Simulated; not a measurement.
A plane-wave DFT run (scalar-relativistic PAW potentials unless the input names others): input and command.

```yaml
crystal:
  lattice:
    - [7.3134459997, 0.0, 0.0]
    - [0.0, 4.2313827075, 0.0]
    - [-0.0028466593, 0.0, 5.1891547579]
  atoms:
    - { symbol: Te, position: [0.6766649338, 0.0, 0.2891163096] }
    - { symbol: Te, position: [0.3233350662, 0.0, 0.7108836904] }
    - { symbol: Te, position: [0.1766649338, 0.5, 0.2891163096] }
    - { symbol: Te, position: [0.8233350662, 0.5, 0.7108836904] }
    - { symbol: Au, position: [0.0, 0.0, 0.0] }
    - { symbol: Au, position: [0.5, 0.5, 0.0] }
basis:
  ecutwfc: 420
  ecutrho_ratio: 0
kpoints:
  mp_grid: { grid: [6, 8, 8] }
hamiltonian:
  xc: pbe
scf:
  occupations: { method: gaussian, width: 0.1 }
  max_iter: 75
output:
  forces: true
  eigenvalues: true
  stress: true
```

```bash
dft run input.yaml --threads 1 --pin off --max-ram 1331MiB --backend cpu --events-out ev --progress --plain --runs-dir out
```

**Question.** What is wrong with this input?

**Answer.** The program refuses it, because of a density cutoff too low for products of the waves, which reach up to 4 times the waves' cutoff (basis.ecutrho_ratio: not typed → 0). Without that key it is accepted.

Abridged log:
```
Error: invalid value for `basis.ecutrho_ratio`: must be in [1, 1024]; got 0
```